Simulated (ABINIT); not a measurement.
Input of an ABINIT 10.8.3 (patched build) run:

The input run.abi:

```
# Pseudopotentials
pp_dirpath "./"
pseudos "Hf.GGA_PBE-JTH.xml, S.GGA_PBE-JTH.xml"

# Structure
acell 3*1.0
rprim
     6.8779684858     0.0000000000     0.0000000000
    -3.4389842429     5.9564954351     0.0000000000
     0.0000000000     0.0000000000    11.4433545989
ntypat 2
znucl 72 16
natom 3
typat 1 2 2
xcart
     0.0000000000     0.0000000000     0.0000000000
    -0.0000000003     3.9709969569     2.7011803942
     3.4389842432     1.9854984782     8.7421742047

# Plane-wave basis
ecut 653.073270 eV
pawecutdg 46.0
pawxcdev 0

# k points
kptopt 1
ngkpt 8 8 5
nshiftk 1
shiftk 0.0 0.0 0.0

# Exchange and correlation
ixc 14

# Bands and occupations
nband 16
occopt 3
tsmear 0.05 eV

# SCF cycle
nstep 100
tolvrs 1.0e-9

# Output
iomode 3
prtwf 0
prteig 0
prtebands 0
enunit 1
prtden 1
prtvha 1
prtvclmb 1
prtpot 1
```

Potentials or basis: JTH PAW PBE v2.0.

Launch:

```console
$ abinit run.abi > log 2>&1
```

**Question.** Estimate the pressure.

**Answer.** 3.2 GPa.

**Question.** Predict the largest force.

**Answer.** 0.234 eV/Å.

**Question.** Predict the band gap on the k mesh.

**Answer.** 1.27 eV, indirect (least direct gap 1.98 eV).

Stress tensor (GPa, compression positive):
```
2.88 0.00 0.00
0.00 2.88 0.00
0.00 0.00 3.69
```

Caveat: the PAW data sets were made with another functional, which shifts forces and pressure a little; spin-orbit coupling is left out, which moves the levels of the heavy elements; an odd mesh through Γ misses points on the zone boundary, where band edges often lie; this functional lacks dispersion, which binds the layers, so the pressure and a relaxed spacing across them are unreliable.

The gap isn't set beside the measured one, since this odd mesh misses points on the zone boundary.

A run of the revPBE single point behind this (3 atoms in its input) took 57 s (wall time) on one thread of Arm Neoverse V2. The host was shared with other jobs, which can slow a run.
